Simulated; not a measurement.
# Nb2O5 (C2/m): relaxation of cell and atoms with PBE

Aim: the relaxation of cell and atoms of Nb2O5 with PBE.

All numbers are computed with an electronic-structure code; they aren't measurements. Logs are shortened: lines on timing, memory, paths and dates and some standing lists are left out, and cuts for length are marked.

**1. Starting point**

It takes space group C2/m (No. 12, monoclinic). Conventional cell: a = 13.007 Å, b = 3.859 Å, c = 4.019 Å, α = 90.00°, β = 90.84°, γ = 90.00°. Around Nb (site symmetry m) lie 4 O at 1.80 to 2.01 Å. Around O (site symmetry m) lie 3 Nb at 2.01 to 2.21 Å. O (site symmetry 2/m) has 2 Nb at 1.92 Å as nearest neighbours. O (site symmetry m) has 1 Nb at 1.80 Å as nearest neighbours.

The cell comes from a database or a generator and needn't be the stable form of this composition.

**2. Relaxation of cell and atoms, PBE, target pressure 30 GPa, at which the enthalpy is minimised**

input.yaml reads:

```yaml
crystal:
  lattice:
    - [6.50374274, -1.9294121456, 0.0]
    - [6.50374274, 1.9294121456, 0.0]
    - [-0.0588419204, 0.0, 4.0181868313]
  atoms:
    - { symbol: Nb, position: [0.14652102, 0.14652102, 0.06806072] }
    - { symbol: Nb, position: [0.85347898, 0.85347898, 0.93193928] }
    - { symbol: O, position: [0.31489838, 0.31489838, 0.99456797] }
    - { symbol: O, position: [0.68510162, 0.68510162, 0.00543203] }
    - { symbol: O, position: [0.0, 0.0, 0.0] }
    - { symbol: O, position: [0.149038, 0.149038, 0.51562655] }
    - { symbol: O, position: [0.850962, 0.850962, 0.48437345] }
hamiltonian:
  xc: pbe
  pseudopotentials: { kind: paw }
kpoints:
  mp_grid: { grid: [5, 5, 5] }
scf:
  occupations: { method: fermi_dirac, width: 0.05 }
output:
  forces: true
  stress: true
  eigenvalues: true
relax:
  f_tol: 0.01
  max_steps: 40
  cell: { stress_tol: 0.05, p_target: 30.0 }
```

Potentials or basis: built-in PAW.

Started as:

```sh
dft run input.yaml --threads 4 --pin off --max-ram 11264MiB --backend cpu --events-out ev --progress --plain --runs-dir out
```

The program printed:

```text
Warning: RAYON_NUM_THREADS=4 ignored (pool sized by the plan → 4); use --threads N
Engine: dft, aarch64-unknown-linux-gnu
Pseudopotentials: kind: paw
Pseudopotential: Nb, paw, valence charge 13, recommended cutoff 420 eV (normal), Nb.paw
Pseudopotential: O, paw, valence charge 6, recommended cutoff 420 eV (normal), O.paw
Functional definition: PBE
  parameter kappa = 0.804
  parameter beta = 0.06672455060314922
  exchange = pbe_x(kappa = kappa, mu = beta*pi^2/3)
  correlation = pbe_c(beta = beta)
Crystal: 7 atoms, lattice volume = 100.844 Å³
Basis set: ecut = 420 eV, 1981 PW (Γ), exchange–correlation on 96×96×54 points (8 copies of the dense FFT grid, shifted against one another)
Bands: 35, of which v1, the nominal top of the filled ones, is band 28 counted from 1 (27 counted from 0)
Symmetry: 4 space group operations
Space group: C2/m (ITA 12), of the structure as read, at distance tolerance 4.7e-5 Å
k-points: 39 of 125
Non-local potential: Nb, projectors of the file, l = 0: 3, l = 1: 2, l = 2: 2, l = 3: 1
Non-local potential: O, projectors of the file, l = 0: 2, l = 1: 2, l = 2: 1
PAW form: soft (Blöchl's): semilocal exchange-correlation on the pseudo side does not see the compensation charge
PAW one-centre angular grid: Nb, 590 points (default); XC on 64 Gauss nodes
PAW one-centre angular grid: O, 110 points (default); XC on 64 Gauss nodes
Initial density: superposition of atomic densities (neutral atoms: chi_scale 0, normalization atom), corrected by the library's trained network
Initial wavefunctions: pseudopotential atomic-orbital guess
Functional: x = pbe(κ = 0.804, μ = 0.2195149727645171), c = pbe(β = 0.06672455060314922)
SCF iter   1: F=—  HF=-11948.018510 eV  |F-HF|=—  |Δ(HF+E_count)|=         —  Δρ=4.03e-3  dr2=1.21e-2  ethr=1.77e-3  ⟨swp⟩=6.2  Hψ=5497  notcnv=0
preconditioner: auto → Resta (q_TF=auto, 2.474 Å⁻¹)  ε∞=6.0  [insulator: Δε(μ)=2.294 eV  Ē_g=10.473 eV  σ=0.050 eV  W_gap=1.00  n_scr=28 (ndim 8)  ℏωp=23.4 eV  f_vac=0.167  D(μ)=0.00/eV (n_scr^D=0)  ε∞_Penn≈6.0]
SCF iter   2: F=—  HF=-11948.018924 eV  |F-HF|=—  |Δ(HF+E_count)|=   4.14e-4  Δρ=2.03e-3  dr2=2.45e-3  ethr=2.16e-5  ⟨swp⟩=2.1  Hψ=2416  notcnv=0  defer=4
SCF iter   3: F=—  HF=-11948.019165 eV  |F-HF|=—  |Δ(HF+E_count)|=   2.41e-4  Δρ=1.00e-3  dr2=5.37e-4  ethr=4.38e-6  ⟨swp⟩=2.0  Hψ=1905  notcnv=0  defer=4
SCF iter   4: F=—  HF=-11948.019491 eV  |F-HF|=—  |Δ(HF+E_count)|=   3.26e-4  Δρ=4.63e-4  dr2=1.60e-4  ethr=9.58e-7  ⟨swp⟩=2.7  Hψ=2157  notcnv=0  defer=4
SCF iter   5: F=—  HF=-11948.019557 eV  |F-HF|=—  |Δ(HF+E_count)|=   6.56e-5  Δρ=1.38e-4  dr2=1.55e-5  ethr=2.86e-7  ⟨swp⟩=2.1  Hψ=1937  notcnv=0  defer=4
SCF iter   6: F=—  HF=-11948.019298 eV  |F-HF|=—  |Δ(HF+E_count)|=   2.59e-4  Δρ=3.66e-5  dr2=1.46e-6  ethr=2.76e-8  ⟨swp⟩=2.1  Hψ=2256  notcnv=0  defer=4
SCF iter   7: F=—  HF=-11948.019300 eV  |F-HF|=—  |Δ(HF+E_count)|=   1.92e-6  Δρ=2.33e-5  dr2=4.76e-7  ethr=2.61e-9  ⟨swp⟩=2.0  Hψ=2089  notcnv=0  defer=4
SCF iter   8: F=-11948.019300 eV  HF=-11948.019300 eV  |F-HF|=2.71e-8  |Δ(HF+E_count)|=   6.63e-8  Δρ=7.18e-6  dr2=5.22e-8  ethr=1.79e-10  ⟨swp⟩=7.1  Hψ=5774  notcnv=0
SCF 1 converged in 8 iterations: F = -11948.019300 eV  dr2 = 5.22e-8
relax step   1: F+E_penalty+E_count = -11948.01930001 eV  Δ(F+E_penalty+E_count) = +0.000e0 eV  max|allowed force component| = 5.300e-1 eV/Å  Δτ_max = 0.0000 Å  P = -2.118 GPa  Ω = 100.844 Å³  (8 SCF iters, dr2 threshold 1.00e-7 eV, accepted)
Crystal: 7 atoms, lattice volume = 87.573 Å³
Basis set: ecut = 420 eV, 1717 PW (Γ), exchange–correlation on 96×96×54 points (8 copies of the dense FFT grid, shifted against one another)
Initial density: handed on by an earlier stage of this run
Initial wavefunctions: those handed on with the density
iter 1 solved again at ethr=1.10e-3 eV; its pass at ethr=3.10e-3 eV (dr2=6.15e-1 eV) is discarded
SCF iter   1: F=—  HF=-11947.204864 eV  |F-HF|=—  |Δ(HF+E_count)|=         —  Δρ=3.05e-2  dr2=6.15e-1  ethr=1.10e-3  ⟨swp⟩=1.2  Hψ=7555  notcnv=0
preconditioner: auto → Resta (q_TF=auto, 2.532 Å⁻¹)  ε∞=5.7  [insulator: Δε(μ)=2.706 eV  Ē_g=11.627 eV  σ=0.050 eV  W_gap=1.00  n_scr=26 (ndim 8)  ℏωp=25.1 eV  f_vac=0.124  D(μ)=0.00/eV (n_scr^D=0)  ε∞_Penn≈5.7]
SCF iter   2: F=—  HF=-11947.062898 eV  |F-HF|=—  |Δ(HF+E_count)|=   1.42e-1  Δρ=1.12e-2  dr2=9.89e-2  ethr=1.10e-3  ⟨swp⟩=2.0  Hψ=2349  notcnv=0
[... 129 lines left out ...]
SCF 12 converged in 5 iterations: F = -11946.911795 eV  dr2 = 1.40e-8
relax step  12: F+E_penalty+E_count = -11946.91179464 eV  Δ(F+E_penalty+E_count) = +5.676e-3 eV  max|allowed force component| = 1.681e-3 eV/Å  Δτ_max = 0.0008 Å  P = +30.006 GPa  Ω = 86.759 Å³  energy of the carried Pulay correction = +8.765e-4 eV  (5 SCF iters, dr2 threshold 3.34e-8 eV, accepted)
iter 1 solved again at ethr=3.99e-8 eV; its pass at ethr=3.10e-3 eV (dr2=2.24e-5 eV) is discarded
SCF iter   1: F=—  HF=-11946.911187 eV  |F-HF|=—  |Δ(HF+E_count)|=         —  Δρ=2.93e-5  dr2=1.35e-7  ethr=3.99e-8  ⟨swp⟩=4.2  Hψ=9871  notcnv=0
SCF iter   2: F=—  HF=-11946.910847 eV  |F-HF|=—  |Δ(HF+E_count)|=   3.40e-4  Δρ=1.48e-5  dr2=4.28e-8  ethr=2.42e-10  ⟨swp⟩=3.1  Hψ=3156  notcnv=0
SCF iter   3: F=—  HF=-11946.910847 eV  |F-HF|=—  |Δ(HF+E_count)|=   3.23e-8  Δρ=7.40e-6  dr2=1.11e-8  ethr=7.64e-11  ⟨swp⟩=2.0  Hψ=2035  notcnv=0
SCF iter   4: F=—  HF=-11946.910847 eV  |F-HF|=—  |Δ(HF+E_count)|=   1.19e-8  Δρ=2.20e-6  dr2=1.94e-9  ethr=1.98e-11  ⟨swp⟩=2.0  Hψ=1956  notcnv=0
SCF iter   5: F=—  HF=-11946.910847 eV  |F-HF|=—  |Δ(HF+E_count)|=   1.13e-9  Δρ=4.73e-7  dr2=2.73e-10  ethr=3.47e-12  ⟨swp⟩=2.0  Hψ=2024  notcnv=0
SCF iter   6: F=—  HF=-11946.910847 eV  |F-HF|=—  |Δ(HF+E_count)|=  1.13e-10  Δρ=2.97e-7  dr2=1.02e-10  ethr=1.00e-12  ⟨swp⟩=5.2  Hψ=4927  notcnv=0
SCF iter   7: F=-11946.910847 eV  HF=-11946.910847 eV  |F-HF|=5.46e-12  |Δ(HF+E_count)|=  6.18e-11  Δρ=8.63e-8  dr2=7.04e-12  ethr=1.00e-12  ⟨swp⟩=4.0  Hψ=4418  notcnv=0
SCF 13 converged in 7 iterations: F = -11946.910847 eV  dr2 = 7.04e-12
relax step  13: F+E_penalty+E_count = -11946.91084740 eV  Δ(F+E_penalty+E_count) = +9.472e-4 eV  max|allowed force component| = 1.753e-3 eV/Å  Δτ_max = 0.0000 Å  P = +29.993 GPa  Ω = 86.759 Å³  stress off target by 1.87e-2 GPa  SCF on the basis re-selected at this cell (its energy is not comparable with the rows above)  (7 SCF iters)
basis re-selected at this cell: Δ(F+E_penalty+E_count) = +9.472e-4 eV, ΔP = -0.013 GPa vs the last step (what re-selecting the basis moved, of the pressure what is left beyond the Pulay correction that the steps carried, after the strain that the cell walked since its last selection, with what the two solves' SCF thresholds leave and, on support functions, any second-order correction that the steps lacked; it is no measure of the basis error at this ecutwfc). This SCF's stress stands 1.87e-2 GPa from its target on what of the cell is left free (relax.cell.stress_tol is 5.00e-2 GPa) and its largest allowed force component is 1.75e-3 eV/Å (relax.f_tol is 1.00e-2 eV/Å): within both
SCF converged after 7 iterations
Free energy (F): -11946.910847 eV
Harris-Foulkes:  -11946.910847 eV  (|F-HF|=5.46e-12)
Internal energy: -11946.910847 eV  (E = F + TS)
E sigma→0 (E₀):  -11946.910847 eV
Fermi energy:    9.277099 eV
--- Per-component energies (eV) ---
  E_band       = -391.569694
  E_kinetic    = 1686.046692
  E_local      = -4491.634876  (includes V_loc(G=0)·N_el)
  E_nonlocal   = 471.176678
  E_hartree    = 1619.689965
  E_xc         = -725.039751
  E_vxc        = -903.019210  (∫ρ·V_xc dr)
  E_paw        = -6936.862727  (= ΣΔE_a)
  E_vpaw       = -393.531307  (= ΣTr[D̂ρ^β])
  E_aug_tail   = 0.012463  (compensation charges beyond the density's cutoff)
  E_ewald      = -3570.299290
  E_smearing   = -0.000000  (= −TS)
  E_closure    = -0.000000  (closes the sum)
  Σ components = -11946.910847   (vs F -11946.910847, Δ=0.00e0)
--- Forces (eV/Å), atoms counted from 1 ---
  atom   1  Nb    -0.00175273     0.00000000     0.00043386
  atom   2  Nb     0.00175273    -0.00000000    -0.00043386
  atom   3  O      0.00002177    -0.00000000     0.00003242
  atom   4  O     -0.00002177     0.00000000    -0.00003242
  atom   5  O     -0.00000000     0.00000000     0.00000000
  atom   6  O      0.00009155     0.00000000     0.00123992
  atom   7  O     -0.00009155    -0.00000000    -0.00123992
  max |Σ_I F_I| component: 0.00e0 eV/Å
--- Stress (GPa, compression-positive) ---
       29.984850       0.000000      -0.005384
        0.000000      30.004435       0.000000
       -0.005384       0.000000      29.989552
  P = ⅓ Tr σ = 29.9929 GPa (299.929 kbar)
--- Band table (eV; the first three rows and the last of 39) ---
  k-point 0: bands = ["-46.3249", "-46.2820", "-22.9913", "-22.6211", "-22.6149", "-22.6054", "-22.4955", "-22.4612", "-10.2450", "-9.7113", "-8.6872", "-8.6187", "-8.5228", "2.9654", "3.2144", "3.3874", "4.9788", "4.9830", "5.3897", "5.8246", "5.8644", "5.8958", "6.2773", "6.5610", "6.9561", "7.0666", "7.3123", "7.5935", "10.5486", "11.4264", "11.6185", "12.9124", "13.4054", "13.7633", "13.9147"]
  k-point 1: bands = ["-46.3235", "-46.2809", "-22.9878", "-22.6931", "-22.6740", "-22.6117", "-22.4931", "-22.4657", "-10.1818", "-9.6957", "-8.5460", "-8.2429", "-8.1296", "2.9145", "3.1325", "3.1809", "4.1363", "4.6297", "4.9444", "5.2743", "5.3635", "5.8293", "6.1652", "6.6251", "6.7007", "6.7774", "6.9487", "7.1544", "11.0876", "12.1017", "12.3095", "13.3040", "13.6775", "13.9648", "14.3702"]
  k-point 2: bands = ["-46.3212", "-46.2790", "-22.9835", "-22.8087", "-22.7830", "-22.6065", "-22.4892", "-22.4672", "-10.1126", "-9.6766", "-8.5318", "-7.4091", "-7.2070", "2.3194", "2.8615", "2.9927", "3.1308", "3.2216", "4.0766", "4.5212", "5.0981", "5.6111", "5.6728", "6.1935", "6.2610", "6.7134", "7.1629", "7.7941", "11.6705", "13.0487", "13.3600", "14.2664", "14.2676", "14.3149", "15.5686"]
  k-point 38: bands = ["-46.3112", "-46.2837", "-22.8815", "-22.8462", "-22.7547", "-22.7326", "-22.5911", "-22.5302", "-9.5507", "-9.3932", "-8.5583", "-7.3612", "-7.2296", "2.1747", "2.2095", "2.7504", "2.9348", "3.4884", "3.9560", "4.1146", "5.0432", "5.4929", "5.8346", "6.0280", "6.2735", "7.1032", "7.4684", "7.9975", "11.4278", "12.7346", "13.2377", "13.6071", "13.7695", "14.3547", "14.8455"]
--- Relaxed structure (11 steps of the walk, 10 accepted, 2 SCFs on fresh bases) ---
  F+E_penalty+E_count = -11946.91084740 eV   max|allowed force component| = 1.753e-3 eV/Å   (the final SCF, on the basis selected at the relaxed cell)
  cell:  # Å, volume = 86.7594 Å³
    - [6.1306520651280225, -1.8422257124292662, -0.014754255525892672]
    - [6.1306520651280225, 1.8422257124292662, -0.014754255525892672]
    - [-0.06458199730024006, 0.0, 3.841092208905792]
  atoms:
    - { symbol: Nb, position: [0.1478019464225367, 0.1478019464225367, 0.09013364112702102] }
    - { symbol: Nb, position: [0.852198053577463, 0.852198053577463, 0.9098663588729791] }
    - { symbol: O, position: [0.3179820382898513, 0.3179820382898513, 0.9974520700737772] }
    - { symbol: O, position: [0.6820179617101487, 0.6820179617101487, 0.002547929926222943] }
    - { symbol: O, position: [-3.4402154796952764e-20, -3.4402154796952764e-20, 5.550659659361179e-19] }
    - { symbol: O, position: [0.15013079666520732, 0.15013079666520732, 0.5486958542789907] }
    - { symbol: O, position: [0.8498692033347927, 0.8498692033347927, 0.45130414572100913] }
```

It took 30 s on 4 threads of Arm Neoverse V2, shared host; peak memory 0.48 GiB.

Results:

```yaml
Free_energy: -11946.9108 eV
Relaxed_volume: 12.39 Å³/atom
Relaxed_cell: a = 6.401 Å, b = 6.401 Å, c = 3.842 Å, α = 91.05°, β = 91.05°, γ = 33.45°
Space_group_after_relaxing_to_0.05_Å: C2/m (No. 12)
Energy_change_on_relaxing_the_enthalpy_is_what_falls: +158.4 meV/atom
Ionic_steps: 12
Pressure_after_relaxing: 30.0 GPa
Band_gap_on_the_k_mesh: 2.42 eV, indirect (least direct gap 2.93 eV)
```

The path:
```tsv
step	energy change (eV)	largest force (eV/Å)	volume (Å³)
1	0.0000	0.5331	100.84
2	0.9746	0.8947	87.57
3	1.0002	0.2236	87.25
4	1.0198	0.0910	87.11
5	1.0651	0.1076	86.87
6	1.0436	0.0230	86.98
7	1.0445	0.0063	86.97
8	1.0688	0.0080	86.97
9	1.0730	0.0278	86.95
10	1.1018	0.0099	86.79
11	1.1075	0.0017	86.76
12	1.1085	0.0018	86.76
```

Final structure:
```
Nb O
1.0
     6.13065   -1.84223   -0.01475
     6.13065    1.84223   -0.01475
    -0.06458    0.00000    3.84109
Nb O
2 5
Direct
  0.14780 0.14780 0.09013
  0.85220 0.85220 0.90987
  0.31798 0.31798 0.99745
  0.68202 0.68202 0.00255
  0.00000 0.00000 0.00000
  0.15013 0.15013 0.54870
  0.84987 0.84987 0.45130
```

Caveat: odd divisions of the mesh miss points on the zone boundary, where band edges often lie, so the gap on the mesh can be too wide; the plane-wave basis is chosen anew once the cell has moved, so the energies of steps on either side of that aren't comparable; the pressure holds a Pulay correction of +0.7 GPa for the finite cutoff. A k mesh can miss the band edges.
